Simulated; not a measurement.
## ZrO2 (P2_1/c) under strain

ZrO2 (P2_1/c) from a database structure, relaxed with r2SCAN in a plane-wave code. Space group P2_1/c (No. 14), monoclinic; a = 5.154 Å, b = 5.226 Å, c = 5.331 Å, β = 99.4° in the conventional setting, 11.80 Å³ an atom. Around Zr lie 7 O at 2.05–2.27 Å; around O lie 3 Zr at 2.05–2.16 Å; around O lie 4 Zr at 2.15–2.27 Å.

The axes x, y and z are those of this cell:
```yaml
crystal:
  lattice:
    - [5.15391, 0.00000, 0.00128]
    - [0.00000, 5.22593, 0.00000]
    - [-0.87255, 0.00000, 5.25890]
  atoms:
    - { symbol: Zr, position: [0.72387, 0.95788, 0.79028] }
    - { symbol: Zr, position: [0.72387, 0.54212, 0.29028] }
    - { symbol: Zr, position: [0.27613, 0.45788, 0.70972] }
    - { symbol: Zr, position: [0.27613, 0.04212, 0.20972] }
    - { symbol: O, position: [0.06891, 0.16702, 0.84457] }
    - { symbol: O, position: [0.06891, 0.33298, 0.34457] }
    - { symbol: O, position: [0.55036, 0.25729, 0.02213] }
    - { symbol: O, position: [0.44964, 0.75729, 0.47787] }
    - { symbol: O, position: [0.55036, 0.24271, 0.52213] }
    - { symbol: O, position: [0.44964, 0.74271, 0.97787] }
    - { symbol: O, position: [0.93109, 0.66702, 0.65543] }
    - { symbol: O, position: [0.93109, 0.83298, 0.15543] }
```

Unstrained: With PBE the valence top lies at Γ and the conduction bottom at Y₂, 3.663 eV higher; the smallest vertical gap, at k = (-1/2, 0, 1/6), is 3.731 eV. The r2SCAN gap is indirect, 4.155 eV (Γ to Y₂), below the direct gap of 4.219 eV at k = (-1/2, 0, 1/6). With HSE06 the valence top lies at Γ and the conduction bottom at Y₂, 5.208 eV higher; the smallest vertical gap, at k = (-1/2, 0, 1/6), is 5.280 eV. Meshes: PBE 6×6×6, r2SCAN 6×6×6, HSE06 4×4×4. Strains are changes of length per length. After each strain the atoms were relaxed again with r2SCAN within the symmetry that the strain leaves, so tilts or polar shifts that break it weren't tested; points keep the names that they have in the unstrained zone. No spin polarisation and no zero-point or thermal motion.

Changes of the least gap in eV (an overlap counts as a negative gap):
```tsv
strain	volume change (%)	space group	PBE	r2SCAN	HSE06	energy rise, r2SCAN (meV/atom)
epitaxial -3.0 % in the xy plane, free normal strain +3.04 %	-3.0	P2_1/c	+0.319	+0.335	+0.369	26.9
epitaxial -2.0 % in the xy plane, free normal strain +2.14 %	-1.9	P2_1/c	+0.201	+0.207	+0.223	12.0
epitaxial -1.0 % in the xy plane, free normal strain +1.06 %	-1.0	P2_1/c	+0.065	+0.068	+0.068	3.0
epitaxial +1.0 % in the xy plane, free normal strain -0.98 %	+1.0	P2_1/c	-0.033	-0.036	-0.036	3.0
epitaxial +2.0 % in the xy plane, free normal strain -1.88 %	+2.1	P2_1/c	-0.063	-0.074	-0.068	11.7
epitaxial +3.0 % in the xy plane, free normal strain -2.69 %	+3.2	P2_1/c	-0.093	-0.108	-0.099	25.9
```

Epitaxial -3.0 % in the xy plane, free normal strain +3.04 %. HSE06: the gap goes from 5.208 to 5.577 eV (+0.369 eV). Stress change with r2SCAN, compression positive: xx +13.33, yy +11.11, zz -0.01, xz +0.88 GPa.

Epitaxial -2.0 % in the xy plane, free normal strain +2.14 %. HSE06: the gap goes from 5.208 to 5.431 eV (+0.223 eV); the edges go from Γ → Y₂ to (0.354, 0, 0.120) → Y₂. Stress change with r2SCAN, compression positive: xx +8.65, yy +7.48, zz -0.01, xz +0.57 GPa.

Epitaxial -1.0 % in the xy plane, free normal strain +1.06 %. HSE06: the gap goes from 5.208 to 5.276 eV (+0.068 eV). Stress change with r2SCAN, compression positive: xx +4.20, yy +3.96, zz +0.02, xz +0.30 GPa.

Epitaxial +1.0 % in the xy plane, free normal strain -0.98 %. HSE06: the gap goes from 5.208 to 5.172 eV (-0.036 eV). Stress change with r2SCAN, compression positive: xx -3.95, yy -4.04, zz -0.01, xz -0.35 GPa.

Epitaxial +2.0 % in the xy plane, free normal strain -1.88 %. HSE06: the gap goes from 5.208 to 5.140 eV (-0.068 eV); the edges go from Γ → Y₂ to Γ → (0.443, 0, 0.146). Stress change with r2SCAN, compression positive: xx -7.67, yy -7.96, zz -0.02, xz -0.75 GPa.

Epitaxial +3.0 % in the xy plane, free normal strain -2.69 %. HSE06: the gap goes from 5.208 to 5.109 eV (-0.099 eV); the edges go from Γ → Y₂ to Γ → (0.432, 0, 0.177). Stress change with r2SCAN, compression positive: xx -11.14, yy -11.65, zz 0.00, xz -1.21 GPa.

Where an edge lies off the special points, it is a point of the mesh or the k point where a search put PBE's edge or least direct gap, reused for the other functionals, whose own edges may lie a little apart.

Coordinates of k points refer to the reciprocal vectors of the primitive cell of the runs.

The meshes of the hybrids are coarse, so their gaps aren't converged to the digits shown.

Wall-clock times with 12 atoms in the input: PBE single point (7 runs), 8.2 to 27 s each; r2SCAN single point (7 runs), 6.3 to 24 s each; HSE06 single point (7 runs), 91 s to 2 min each. They ran on one NVIDIA H100 GPU, with 2 threads of AMD EPYC 7R13 (Zen 3). Each time covers all that its run computed. The hosts were shared with other jobs. The program was a development build.
